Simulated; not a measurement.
Input, command and steps of a relaxation.

```yaml
crystal:
  lattice:
    - [2.5459997064, 1.4699336158, 4.77767]
    - [-2.5459997064, 1.4699336158, 4.77767]
    - [0.0, -2.9398672317, 4.77767]
  atoms:
    - { symbol: Sn, position: [0.0, 0.0, 0.0] }
    - { symbol: Au, position: [0.6693, 0.6693, 0.6693] }
    - { symbol: Au, position: [0.3307, 0.3307, 0.3307] }
    - { symbol: Au, position: [0.5, 0.17365, 0.82635] }
    - { symbol: Au, position: [0.82635, 0.5, 0.17365] }
    - { symbol: Au, position: [0.17365, 0.82635, 0.5] }
basis:
  ecutwfc: 420
kpoints:
  mp_grid: { grid: [9, 9, 9] }
hamiltonian:
  xc: pbe
scf:
  occupations: { method: gaussian, width: 0.1 }
output:
  forces: true
  stress: true
  eigenvalues: true
relax:
  adjacent_minimum: "off"
  f_tol: 0.01
  max_steps: 40
```

```bash
dft run input.yaml --threads 1 --pin off --max-ram 2560MiB --backend cpu --events-out ev --progress --plain --runs-dir out
```

Computed with DFT PBE, scalar-relativistic, plane waves, PAW.

Of 3 frames 3 are shown, positions in Å and forces in eV/Å; the SCF threshold varies from step to step. The mark taken_back stands on steps that the optimiser undid.

```xyz
6
Lattice="2.5460 1.4699 4.7777 -2.5460 1.4699 4.7777 0.0000 -2.9399 4.7777" Properties=species:S:1:pos:R:3:forces:R:3 pbc="T T T" step=1 free_energy_over_end_meV_per_atom=0.41
Sn    0.0000    0.0000    0.0000    0.0000    0.0000    0.0000
Au    0.0000    0.0000    9.5931    0.0000    0.0000    0.0849
Au    0.0000    0.0000    4.7399    0.0000    0.0000   -0.0849
Au    0.8309   -1.4391    7.1665    0.0586   -0.1015    0.0000
Au    0.8309    1.4391    7.1665    0.0586    0.1015    0.0000
Au   -1.6618    0.0000    7.1665   -0.1172    0.0000    0.0000
6
Lattice="2.5460 1.4699 4.7777 -2.5460 1.4699 4.7777 0.0000 -2.9399 4.7777" Properties=species:S:1:pos:R:3:forces:R:3 pbc="T T T" step=2 free_energy_over_end_meV_per_atom=0.56 taken_back
Sn    0.0000    0.0000    0.0000    0.0000    0.0000    0.0000
Au    0.0000    0.0000    9.6102    0.0000    0.0000   -0.1037
Au    0.0000    0.0000    4.7228    0.0000    0.0000    0.1037
Au    0.8422   -1.4587    7.1665   -0.0640    0.1109    0.0000
Au    0.8422    1.4587    7.1665   -0.0640   -0.1109    0.0000
Au   -1.6843    0.0000    7.1665    0.1281    0.0000    0.0000
6
Lattice="2.5460 1.4699 4.7777 -2.5460 1.4699 4.7777 0.0000 -2.9399 4.7777" Properties=species:S:1:pos:R:3:forces:R:3 pbc="T T T" step=3 free_energy_over_end_meV_per_atom=0.00
Sn    0.0000    0.0000    0.0000    0.0000    0.0000    0.0000
Au    0.0000    0.0000    9.6006    0.0000    0.0000   -0.0007
Au    0.0000    0.0000    4.7324    0.0000    0.0000    0.0007
Au    0.8360   -1.4481    7.1665    0.0008   -0.0014    0.0000
Au    0.8360    1.4481    7.1665    0.0008    0.0014    0.0000
Au   -1.6721    0.0000    7.1665   -0.0016    0.0000    0.0000
```

It took 3.4 min on 1 thread of Arm Neoverse V1, with other jobs on the host, peak memory 0.66 GiB.

Spin–orbit coupling is left out, which can shift energies with elements as heavy as these.